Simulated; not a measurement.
MnPd:

```
Pd Mn
1.0
     3.11013    0.00000    0.00000
     0.00000    3.11013    0.00000
     0.00000    0.00000    3.11013
Pd Mn
1 1
Cartesian
  1.5551 1.5551 1.5551
  0.0000 0.0000 0.0000
```

The cell comes from a database or a generator and needn't be the stable form of this composition.

* Program: an electronic-structure code
* Task: relaxation of cell and atoms
* Functional: revPBE
* Dispersion: D3(BJ)
* Potentials or basis: built-in PAW
* Cutoff: 420 eV (not typed: the program's choice for these potentials)
* k mesh: 9 × 9 × 9
* Occupations: fermi-dirac, width 0.05 eV
* Spin: collinear spin, ferromagnetic start
* Starting moments: [0.0, 4.0] μB

At the start: volume 15.04 Å³/atom.

Task: Where does the relaxation end?

Result: It ends after 5 steps and the volume is 14.50 Å³/atom (-3.6 %); space group Pm-3m (No. 221, to 0.05 Å); moment 4.33 μB per cell.

Step by step:
```tsv
step	energy change (eV)	largest force (eV/Å)	volume (Å³)
1	0.0000	0.0000	30.08
2	-0.0163	0.0000	28.67
3	-0.0178	0.0000	29.03
4	-0.0178	0.0000	29.00
5	-0.0172	0.0000	29.00
```

Final structure:
```yaml
crystal:
  lattice:
    - [3.07218, 0.00000, 0.00000]
    - [0.00000, 3.07218, 0.00000]
    - [0.00000, 0.00000, 3.07218]
  atoms:
    - { symbol: Pd, position: [0.50000, 0.50000, 0.50000] }
    - { symbol: Mn, position: [0.00000, 0.00000, 0.00000] }
```

Caveat: the plane-wave basis is chosen anew once the cell has moved, so the energies of steps on either side of that aren't comparable; pairwise dispersion overbinds metals, which lowers pressure and volume; the PAW data sets come from PBE, with cores solved anew for the run's functional, which leaves a small shift of forces and pressure.

Cost: the revPBE+D3(BJ) cell relaxation behind this (2 atoms in its input) needed 8.6 s of wall time on 2 threads of Arm Neoverse V2, with a peak memory of 0.33 GiB. Command: `dft run input.yaml --threads 2 --pin off --max-ram 5632MiB --backend cpu --events-out ev --progress --plain --runs-dir out`. The host was shared with other jobs. The program was a development build.
